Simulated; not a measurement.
Polymorphs of SrGe2Pd2

Level of theory: DFT PBEsol, scalar-relativistic, plane waves, PAW. All cells share a 420 eV cutoff and Γ-centred k meshes spaced at most 0.3 Å⁻¹ (0.19 for metals, 2π included).

These are static lattice energies at zero pressure. The comparison covers the computed candidates alone. For metals, differences of a few meV/atom aren't resolved. No run is spin-polarised.

```json
{"#": "1", "started from": "database cell", "space group": "I4/mmm (No. 139)", "atoms": "5", "V (Å³/atom)": "19.4", "ΔE (meV/atom)": "0", "gap on mesh (eV)": "0.00"}
{"#": "2", "started from": "sites of a reported Y2AlSi2 cell, changed", "space group": "Immm (No. 71)", "atoms": "5", "V (Å³/atom)": "18.9", "ΔE (meV/atom)": "298", "gap on mesh (eV)": "0.00"}
{"#": "3", "started from": "sites of a reported LaB2C2 cell, changed", "space group": "P4/mbm (No. 127)", "atoms": "10", "V (Å³/atom)": "20.2", "ΔE (meV/atom)": "305", "gap on mesh (eV)": "0.00"}
```

The lowest structure: Space group I4/mmm (No. 139), tetragonal, a = 4.365 Å, c = 10.195 Å. Around Sr lie 8 Ge at 3.35 Å, 8 Pd at 3.36 Å and 2 Ge at 3.78 Å; Ge has 4 Pd at 2.51 Å and 1 Ge at 2.63 Å; around Pd lie 4 Ge at 2.51 Å. Its energy against the elements is -0.74 eV/atom. The zero of energy is the lowest elemental structures computed at the same level; no fitted shifts are applied.

```cif
data_structure
_symmetry_space_group_name_H-M 'I4/mmm'
_symmetry_Int_Tables_number 139
_cell_length_a 4.3647
_cell_length_b 4.3647
_cell_length_c 10.1954
_cell_angle_alpha 90.000
_cell_angle_beta 90.000
_cell_angle_gamma 90.000
_cell_volume 194.23
loop_
_atom_site_label
_atom_site_type_symbol
_atom_site_symmetry_multiplicity
_atom_site_Wyckoff_symbol
_atom_site_fract_x
_atom_site_fract_y
_atom_site_fract_z
_atom_site_occupancy
Sr1 Sr 2 a 0.00000 0.00000 0.00000 1
Ge1 Ge 4 e 0.50000 0.50000 0.12899 1
Pd1 Pd 4 d 0.50000 0.00000 0.25000 1
```

The second: Space group Immm (No. 71), orthorhombic, a = 4.975 Å, b = 6.114 Å, c = 6.225 Å. Sr is coordinated by 4 Pd at 3.03 Å, 8 Ge at 3.13–3.29 Å and 4 Pd at 3.38 Å; around Ge lie 1 Ge at 2.41 Å and 2 Pd at 2.57 Å; Pd is coordinated by 2 Ge at 2.57 Å and 1 Pd at 2.66 Å.

Timing: 9 of the runs behind this needed 0.92 s to 4.8 min of wall time each (median 12 s), on 1 to 4 threads of various Arm Neoverse and Intel Xeon processors (where recorded). Launch command of the longest: `dft run input.yaml --threads 1 --pin off --max-ram 2560MiB --backend cpu --events-out ev --progress --plain --runs-dir out`. Some hosts were shared, so the times are rough. The program was a development build.
